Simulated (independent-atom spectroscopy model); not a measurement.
## Data sheet for ScAgSn from an independent-atom model

Density 7.177 g/cm³ (from a cell in the Crystallography Open Database); formula mass 272 g/mol; mass fractions Sc 16.6 %, Ag 39.7 %, Sn 43.7 %.

**Core-loss edges.** Simulated for a thin specimen: atoms × partial cross section (first Born approximation, Dirac-Hartree-Slater continuum), single scattering, no white lines or giant resonances. Listed are K, p, d and f edges from 35 to 3200 eV; where a pair is split by more than 0.35 of the window only the lower edge is given, and overlap of windows is ignored.

Conditions: 80 keV beam, collection semi-angle 10 mrad, window 100 eV.

| edge (eV) | assignment | relative intensity | cross section (b) |
| --- | --- | --- | --- |
| 58 | Ag N2,3 | 100.0 | 58300 |
| 84 | Sn N2,3 | 39.6 | 23100 |
| 368 | Ag M4,5 | 23.1 | 13500 |
| 399 | Sc L2,3 | 16.2 | 9430 |
| 485 | Sn M4,5 | 18.2 | 10600 |
| 573 | Ag M2,3 | 2.4 | 1390 |
| 715 | Sn M3 | 1.0 | 601 |

**Electron mean free paths.** Calculated: TPP-2M for λ, Dirac partial waves of free atoms for elastic scattering, and the effective attenuation length L = λ(1 − 0.738 ω), ω being the single-scattering albedo. The TPP-2M gap parameter is set to 0, which shortens the paths if the solid is an insulator. Both formulas are extrapolated above 2 keV.

TPP-2M valence count per formula unit: 18; free-electron plasmon energy 19.9 eV.

```tsv
energy (eV)	inelastic λ (nm)	elastic (nm)	transport (nm)	albedo	attenuation length (nm)
100	0.497	0.306	0.718	0.409	0.347
200	0.656	0.406	1.16	0.361	0.481
300	0.826	0.487	1.49	0.356	0.609
500	1.15	0.627	2.28	0.336	0.867
512	1.17	0.635	2.33	0.335	0.883
700	1.46	0.745	3.19	0.314	1.12
1200	2.19	0.988	5.96	0.268	1.75
4770	6.58	2.19	38.7	0.145	5.88
```

**X-ray optical constants.** With n = 1 − δ + iβ, δ and β are computed by summing Henke factors over the formula unit; they are rough near edges. The attenuation length counts photoabsorption alone, and no critical angle is given where β exceeds 0.3 δ.

```csv
hν (eV),δ,β,attenuation length (μm),critical angle (°)
69.4,5.808e-02,1.010e-01,0.0141,–
82.5,6.380e-02,7.424e-02,0.0161,–
91.84,6.475e-02,5.614e-02,0.0191,–
524.9,1.296e-03,2.369e-03,0.0794,–
1140,8.672e-04,3.404e-04,0.254,–
1486.7,5.287e-04,1.409e-04,0.471,1.86
1740,3.883e-04,8.290e-05,0.684,1.60
2130,2.581e-04,4.145e-05,1.12,1.30
5414.7,4.280e-05,8.150e-06,2.24,0.530
```

The total electron density is 1.88 per Å³.

**Photoelectron survey.** Peak areas are calculated for a homogeneous solid (computed cross sections, dipole angular factors, TPP-2M paths, tabulated binding energies of the elements, no chemical shifts). The TPP-2M gap parameter is set to 0, which shortens the paths if the solid is an insulator. Listed are full shells bound by more than 14 eV, with kinetic energy above 150 eV and area above 1 % of the strongest (a doublet is listed only if both partners pass the cuts on binding and kinetic energy, and then whole if its stronger partner passes 1 %); Auger lines and the 2s levels of N, O and F are left out, and shallow levels are bands in real solids.

Conditions: photon energy 1486.7 eV, 60° between source and analyser.

Peaks as binding energy (eV) (assignment, relative intensity): 23.9 (Sn 4d5/2, 14.6), 24.9 (Sn 4d3/2, 10.2), 28.3 (Sc 3p, 5.9), 51.1 (Sc 3s, 3.9), 58.3 (Ag 4p3/2, 12.6), 63.7 (Ag 4p1/2, 6.5), 83.6 (Sn 4p, 24.2), 97.0 (Ag 4s, 6.0), 137.1 (Sn 4s, 7.2), 368.3 (Ag 3d5/2, 78.6), 374.0 (Ag 3d3/2, 54.1), 398.7 (Sc 2p3/2, 30.5), 403.6 (Sc 2p1/2, 15.7), 484.9 (Sn 3d5/2, 100.0), 493.2 (Sn 3d3/2, 68.7), 498.0 (Sc 2s, 21.0), 573.0 (Ag 3p3/2, 53.7), 603.8 (Ag 3p1/2, 26.1), 714.6 (Sn 3p3/2, 54.9), 719.0 (Ag 3s, 17.8), 756.5 (Sn 3p1/2, 25.7), 884.7 (Sn 3s, 16.7).
